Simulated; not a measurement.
GeSe: zone-centre modes at 35 GPa

All numbers below come from an electronic-structure code, DFT LDA, scalar-relativistic, plane waves, PAW. Settings: 420 eV plane-wave cutoff, Γ-centred 14×14×14 mesh, Fermi-Dirac smearing of 0.15 eV. No spin polarisation. Phonons by linear response, acoustic sum rule imposed.

The cell, relaxed at 35 GPa:
```
Ge Se
1.0
     0.00000    2.50957    2.50957
     2.50957    0.00000    2.50957
     2.50957    2.50957    0.00000
Ge Se
1 1
Direct
  0.00000 0.00000 0.00000
  0.50000 0.50000 0.50000
```

In a metal, frequencies and elastic constants depend on the k mesh and the smearing, soft modes and shear constants most. Other phases may be more stable at this pressure. A semilocal functional can close a gap that the real compound has.

Optical modes at Γ; i marks an imaginary frequency:
```
frequency (THz) degeneracy
           5.19           3
```

All 3 optical modes at Γ are real: no displacement of atoms at fixed cell lowers the energy to second order. Strains and modes at other wave vectors aren't tested by this run.

This rock-salt form isn't the usual stable structure of the compound at low pressure.

Cost: 1 run of about 0.66 core-minutes, on Arm Neoverse V1 (shared hosts).